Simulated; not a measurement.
**Li$_{2}$Se (Fm-3m), random displacements**

Computed with an electronic-structure code, DFT LDA, scalar-relativistic, plane waves, PAW. The runs took a 420 eV cutoff, a Γ-centred 4×4×4 mesh and Gaussian smearing (0.05 eV). No spin polarisation. Energies are free energies at this smearing, counted from the undisturbed cell; pressure is positive in compression.

The starting cell (as given, not relaxed at this level):

```xyz
12
Lattice="6.0050 0.0000 0.0000 0.0000 -6.0050 0.0000 0.0000 0.0000 -6.0050" Properties=species:S:1:pos:R:3 pbc="T T T"
Li    1.5012   -1.5012   -1.5012
Li    4.5038   -4.5038   -1.5012
Li    4.5038   -1.5012   -4.5038
Li    1.5012   -4.5038   -4.5038
Li    4.5038   -4.5038   -4.5038
Li    1.5012   -1.5012   -4.5038
Li    1.5012   -4.5038   -1.5012
Li    4.5038   -1.5012   -1.5012
Se    0.0000   -3.0025   -3.0025
Se    3.0025    0.0000   -3.0025
Se    3.0025   -3.0025    0.0000
Se    0.0000    0.0000    0.0000
```

The atoms are displaced (Å, in the unstrained cell):

| atom | ux | uy | uz |
| --- | --- | --- | --- |
| Li1 | 0.000 | 0.013 | -0.124 |
| Li2 | -0.031 | -0.082 | 0.121 |
| Li3 | 0.007 | 0.159 | 0.010 |
| Li4 | 0.115 | -0.059 | 0.005 |
| Li5 | 0.095 | -0.070 | -0.005 |
| Li6 | 0.034 | 0.042 | 0.030 |
| Li7 | 0.062 | 0.007 | 0.080 |
| Li8 | 0.053 | -0.125 | -0.051 |
| Se9 | -0.065 | -0.046 | 0.122 |
| Se10 | -0.055 | -0.036 | 0.049 |
| Se11 | 0.014 | -0.007 | -0.056 |
| Se12 | -0.228 | 0.205 | -0.180 |

Strain (Voigt, engineering shear): (0.0111, 0.0097, 0.0183, -0.0180, -0.0490, -0.0273).

Task: What are the energy change, the stress and the forces?

Result: ΔE = 69.2 meV/atom; stress (xx, yy, zz, yz, xz, xy; compression positive) (-2.37, -2.27, -2.87, 0.10, 1.53, -0.04) GPa; gap on the mesh 2.63 eV.
```csv
atom,Fx (eV/Å),Fy,Fz
Li1,-0.03,-0.11,0.27
Li2,-0.67,0.82,-0.83
Li3,-0.03,-0.34,-0.08
Li4,-0.21,0.22,-0.04
Li5,-0.20,0.40,0.14
Li6,-0.17,-0.29,-0.19
Li7,-0.28,0.02,-0.22
Li8,-0.22,0.12,0.13
Se9,0.26,0.09,-0.60
Se10,0.17,0.13,-0.27
Se11,-0.04,0.25,0.46
Se12,1.42,-1.31,1.23
```

Cost: 1 run of about 0.65 core-minutes, on Arm Neoverse V2 (shared hosts).